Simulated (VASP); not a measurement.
# LiTaO3 (R3c) in VASP: single point with HSE06

Aim: the single point of LiTaO3 with HSE06.

Everything below comes from runs of VASP 6.6.1. Logs are shortened: lines on timing, memory, paths and dates and some standing lists are left out, and cuts for length are marked.

## 1. The cell of the first run

Symmetry: R3c, No. 161, trigonal system. The conventional cell has a = 5.154 Å, b = 5.154 Å, c = 13.783 Å, α = 90.00°, β = 90.00°, γ = 120.00°. Within 2.5 Å of Ta (site symmetry 3) lie 6 O at 1.91 to 2.07 Å. Within 2.5 Å of O (site symmetry 1) lie 2 Ta at 1.91 to 2.07 Å and 2 Li at 2.04 to 2.31 Å. Li (site symmetry 3) has 6 O at 2.04 to 2.31 Å within 2.7 Å.

## 2. Single point, HSE06

File POSCAR:

```
LiTaO3
1.0
    2.5770000000      1.4878316437      4.5943333333
   -2.5770000000      1.4878316437      4.5943333333
    0.0000000000     -2.9756632874      4.5943333333
Ta O Li
2 6 2
Direct
    0.4991000000      0.4991000000      0.4991000000
    0.9991000000      0.9991000000      0.9991000000
    0.1363000000      0.7735700000      0.3807300000
    0.7735700000      0.3807300000      0.1363000000
    0.3807300000      0.1363000000      0.7735700000
    0.8807300000      0.2735700000      0.6363000000
    0.6363000000      0.8807300000      0.2735700000
    0.2735700000      0.6363000000      0.8807300000
    0.2192000000      0.2192000000      0.2192000000
    0.7192000000      0.7192000000      0.7192000000
```

File INCAR.step1:

```
PREC = Accurate ; ENCUT = 650
EDIFF = 1E-5 ; ISMEAR = 0
SIGMA = 0.01 ; LREAL = F
LASPH = T ; NELM = 120
ALGO = Normal ; ISIF = 2
LWAVE = T ; LCHARG = F
GGA = PE ; NBANDS = 43
GGA_COMPAT = F ; LUSENCCL = F
```

File INCAR.step2:

```
PREC = Accurate ; ENCUT = 650
EDIFF = 1E-6 ; ISMEAR = 0
SIGMA = 0.01 ; LREAL = F
LASPH = T ; NELM = 120
ALGO = Normal ; ISIF = 2
LWAVE = F ; LCHARG = F
GGA = PE ; LHFCALC = T
HFSCREEN = 0.2079 ; PRECFOCK = Fast
ISTART = 1 ; NBANDS = 43
GGA_COMPAT = F ; LUSENCCL = F
```

File KPOINTS:

```
regular mesh
0
Gamma
  3 3 3
```

Potentials or basis: VASP PAW PBE potentials, release 64 (Ta_pv, O, Li_sv).

Launch:

```console
$ cat potpaw_PBE.64/Ta_pv/POTCAR potpaw_PBE.64/O/POTCAR potpaw_PBE.64/Li_sv/POTCAR > POTCAR
$ cp INCAR.step1 INCAR
$ mpirun -np 1 vasp_std > vasp.out
$ cp INCAR.step2 INCAR
$ mpirun -np 1 vasp_std > vasp.out
```

OUTCAR:

```text
PREC = Accurate
   ENCUT = 650
   EDIFF = 1E-6
   ISMEAR = 0
   LREAL = F
   LASPH = T
   NELM = 120
   ISIF = 2
   GGA = PE
   LHFCALC = T
   HFSCREEN = 0.2079
   PRECFOCK = Fast
   ISTART = 1

 ion  position               nearest neighbor table
   1  0.499  0.499  0.499-   5 1.91   4 1.91   3 1.91   7 2.07   8 2.07   6 2.07  10 3.03   9 3.07
                             9 3.07   9 3.07
   2  0.999  0.999  0.999-   7 1.91   6 1.91   8 1.91   5 2.07   3 2.07   4 2.07   9 3.03  10 3.07
                            10 3.07  10 3.07
   3  0.136  0.774  0.381-   1 1.91  10 2.04   2 2.07
   4  0.774  0.381  0.136-   1 1.91  10 2.04   2 2.07
   5  0.381  0.136  0.774-   1 1.91  10 2.04   2 2.07
   6  0.881  0.274  0.636-   2 1.91   9 2.04   1 2.07
   7  0.636  0.881  0.274-   2 1.91   9 2.04   1 2.07
   8  0.274  0.636  0.881-   2 1.91   9 2.04   1 2.07
   9  0.219  0.219  0.219-   8 2.04   6 2.04   7 2.04   2 3.03   1 3.07   1 3.07   1 3.07
  10  0.719  0.719  0.719-   3 2.04   4 2.04   5 2.04   1 3.03   2 3.07   2 3.07   2 3.07

  LATTYP: Found a trigonal (rhomboedric) cell.
 ALAT       =     5.4737985693
 COS(alpha) =     0.5567168643

  Lattice vectors:

 A1 = (   2.5770000000,   1.4878316437,   4.5943333333)
 A2 = (  -2.5770000000,   1.4878316437,   4.5943333333)
 A3 = (   0.0000000000,  -2.9756632874,   4.5943333333)

Analysis of symmetry for initial positions (statically):
=====================================================================
 Subroutine PRICEL returns:
 Original cell was already a primitive cell.

 Routine SETGRP: Setting up the symmetry group for a
 trigonal (rhombohedral) supercell.

 Subroutine GETGRP returns: Found  6 space group operations
 (whereof  3 operations were pure point group operations)
 out of a pool of 12 trial point group operations.

The static configuration has the point symmetry C_3 .
 The point group associated with its full space group is C_3v.

Analysis of symmetry for dynamics (positions and initial velocities):
=====================================================================
 Subroutine PRICEL returns:
 Original cell was already a primitive cell.

 Routine SETGRP: Setting up the symmetry group for a
 trigonal (rhombohedral) supercell.

 Subroutine GETGRP returns: Found  6 space group operations
 (whereof  3 operations were pure point group operations)
[... 115 lines left out ...]
   ISMEAR =     0;   SIGMA  =   0.01  broadening in eV -4-tet -1-fermi 0-gaus
   EFERMI_NEDOS =   21; number of points for ismear=-14 and -15
   IALGO  =     38    algorithm
   IMIX   =      1    mixing-type and parameters
     AMIX     =   0.40;   BMIX     =  1.00
     AMIX_MAG =   1.60;   BMIX_MAG =  1.00
  volume/ion in A,a.u.               =      10.57        71.32
  Fermi-wavevector in a.u.,A,eV,Ry     =   1.385014  2.617297 26.099564  1.918264
  Thomas-Fermi vector in A             =   2.509464
   LORBIT       =      0    0 simple, 1 ext, 2 COOP (PROOUT), +10 PAW based schemes
   GGA     = PE    functional components
   LHFCALC =     T    Hartree Fock is set to
   PRECFOCK=fast      Normal, Fast or Accurate (Low or Medium for compatibility)
   ENCUT4O =  -1.0   cutoff for four orbital integrals eV
   NKREDX  =     1    reduce k-point grid by
   NKREDY  =     1    reduce k-point grid by
   NKREDZ  =     1    reduce k-point grid by
   AEXX    =    0.2500 exact exchange contribution
   HFSCREEN=    0.2079 screening length (either q_TF or 0.3 A-1)
   HFSCREENC=   0.2079 screening length for correlation (either q_TF or 0.3 A-1)
   ENCUTFOCK=  -1.0 apply spherical cutoff to Coloumb kernel
   IVDW    =     0    specifies the selected vdW correction
   LEPSILON=     F    determine dielectric tensor
   LRPA    =     F    only Hartree local field effects (RPA)
 non-spin polarized calculation
 Gauss-broadening in eV      SIGMA  =   0.01
  energy-cutoff  :      650.00
  volume of cell :      105.69
 maximum number of plane-waves:      3992
 NGX is ok and might be reduce to    48
  NGX = 24; NGY = 24; NGZ = 24

 number of electron      64.0000002 magnetization

 Free energy of the ion-electron system (eV)
  ---------------------------------------------------
  ext. energy  EPLUGINS =         0.00000000
  ---------------------------------------------------
  free energy    TOTEN  =      -101.18136637 eV

  energy without entropy =     -101.18136637  energy(sigma->0) =     -101.18136637

 E-fermi :   0.7211     XC(G=0):  -8.9214

 val. band max:        0.6075340868   @ k =   0.0000   0.0000   0.0000
 cond. band min:       5.9595543746   @ k =   0.0000   0.0000   0.0000
 fundamental gap:      5.3520202878
 Fermi energy:         0.7210992542

 k-point     1 :       0.0000    0.0000    0.0000
  band No.  band energies     occupation
      1     -44.5285      2.00000
      2     -44.5256      2.00000
      3     -34.9150      2.00000
      4     -34.9150      2.00000
      5     -34.8797      2.00000
      6     -34.7800      2.00000
[... 265 lines left out ...]
     42      12.5356      0.00000
     43      12.7626      0.00000

------------------------ aborting loop because EDIFF is reached ----------------------------------------

  FORCE on cell =-STRESS in cart. coord.  units (eV):
  Direction    XX          YY          ZZ          XY          YZ          ZX
  --------------------------------------------------------------------------------------
  -------------------------------------------------------------------------------------
  Total       -0.9548925     -0.9548925     -0.6552624      0.0000000      0.0000000      0.0000000
  in kB      -14.4751513    -14.4751513     -9.9330781      0.0000000      0.0000000      0.0000000
  external PRESSURE =     -12.9611269 kB  Pullay stress =       0.0000000 kB

 VOLUME and BASIS-vectors are now :
 -----------------------------------------------------------------------------
  energy-cutoff  :      650.00
  volume of cell :      105.69
      direct lattice vectors                 reciprocal lattice vectors
     2.577000000  1.487831644  4.594333333     0.194024059  0.112019843  0.072553145
    -2.577000000  1.487831644  4.594333333    -0.194024059  0.112019843  0.072553145
     0.000000000 -2.975663287  4.594333333     0.000000000 -0.224039685  0.072553145

 POSITION                                       TOTAL-FORCE (eV/Angst)
 -----------------------------------------------------------------------------------
      0.00000      0.00000      6.87910         0.000000      0.000000      0.094421
      0.00000      0.00000     13.77060         0.000000      0.000000      0.094421
     -1.64224      0.22081      5.92945         0.035781      0.014179     -0.013154
      1.01235      1.31182      5.92945        -0.005612     -0.038077     -0.013154
      0.62990     -1.53263      5.92945        -0.030170      0.023898     -0.013154
      1.56465     -0.17601      8.22661         0.005612     -0.038077     -0.013154
     -0.62990      1.44303      8.22661         0.030170      0.023898     -0.013154
     -0.93476     -1.26702      8.22661        -0.035781      0.014179     -0.013154
      0.00000      0.00000      3.02123         0.000000      0.000000     -0.054961
      0.00000      0.00000      9.91273         0.000000      0.000000     -0.054961
 -----------------------------------------------------------------------------------
    total drift:                               -0.000011      0.000025      0.000094

  FREE ENERGIE OF THE ION-ELECTRON SYSTEM (eV)
  ---------------------------------------------------
  free  energy   TOTEN  =      -101.1813663750 eV

  energy  without entropy=     -101.1813663750  energy(sigma->0) =     -101.18136637
```

It took 13 min on 1 × NVIDIA H100 80GB with 1 thread of Intel Xeon Platinum 8481C at 2.70GHz (Sapphire Rapids), shared host; peak memory 1.3 GiB.

What came out:

| Property | Result |
| --- | --- |
| Free energy | -101.1814 eV |
| Pressure | -1.3 GPa |
| Largest force | 0.094 eV/Å |
| Band gap on the k mesh | 5.35 eV |

Forces in eV/Å, atoms in the order of the input:
```
Ta   0.000  0.000  0.094
Ta   0.000  0.000  0.094
O    0.036  0.014 -0.013
O   -0.006 -0.038 -0.013
O   -0.030  0.024 -0.013
O    0.006 -0.038 -0.013
O    0.030  0.024 -0.013
O   -0.036  0.014 -0.013
Li   0.000  0.000 -0.055
Li   0.000  0.000 -0.055
```

Stress tensor (GPa, compression positive):
```
-1.45  0.00  0.00
 0.00 -1.45  0.00
 0.00  0.00 -0.99
```

Levels at points of the mesh, in eV from the valence-band top:
| k point | band 28 | band 29 | band 30 | band 31 | band 32 | band 33 | band 34 | band 35 | band 36 | band 37 |
| --- | --- | --- | --- | --- | --- | --- | --- | --- | --- | --- |
| (0.00, 0.00, 0.00) | -0.52 | -0.52 | -0.35 | 0.00 | 0.00 | 5.35 | 5.35 | 5.71 | 7.55 | 7.55 |

Caveat: the k points lie up to 0.49 Å⁻¹ apart; the PAW data sets were made with another functional, which shifts forces and pressure a little; spin-orbit coupling is left out, which moves the levels of the heavy elements; an odd mesh through Γ misses points on the zone boundary, where band edges can lie.
